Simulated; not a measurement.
A run of the program is set up as follows.

input.yaml

```yaml
crystal:
  lattice:
    - [3.158743, 0.0, 0.0]
    - [0.0, 3.158743, 0.0]
    - [0.0, 0.0, 4.459663]
  atoms:
    - { symbol: Zr, position: [0.0, 0.0, 0.0] }
    - { symbol: Ti, position: [0.5, 0.5, 0.5] }
    - { symbol: "N", position: [0.5, 0.5, 0.0] }
    - { symbol: "N", position: [0.0, 0.0, 0.5] }
hamiltonian:
  xc: { exchange: pbe, correlation: pbe, exx: { coeff: 0.25, omega: 0.4 } }
  pseudopotentials: { kind: paw }
kpoints:
  mp_grid: { grid: [4, 4, 3] }
scf:
  occupations: { method: fermi_dirac, width: 0.05 }
output:
  forces: true
  stress: true
  eigenvalues: true
```

Potentials or basis: built-in PAW.

Run with:

```console
$ dft run input.yaml --threads 2 --pin off --max-ram 5632MiB --backend cpu --events-out ev --progress --plain --runs-dir out
```

Q: Predict the band gap on the k mesh.

A: None (metal or under the smearing width).

Q: Predict the pressure.

A: -7.4 GPa.

Stress tensor (GPa, compression positive):
```
-7.08  0.00  0.00
 0.00 -7.08  0.00
 0.00  0.00 -7.91
```

Caveat: the k mesh is coarse (spacing up to 0.50 Å⁻¹), so the values aren't converged, least of all with exact exchange; the pressure holds a Pulay correction of +0.3 GPa for the finite cutoff; the PAW data sets come from PBE, with cores solved anew for the run's functional, which leaves a small shift of forces and pressure; the thresholds are loose for stress.

Time and hardware: a run of the calculation behind this (4 atoms in its input) took 16 s of wall time on 2 threads of Intel Xeon Platinum 8259CL (Skylake/Cascade Lake), with a peak memory of 0.81 GiB. The host was shared, and the program was a development build.
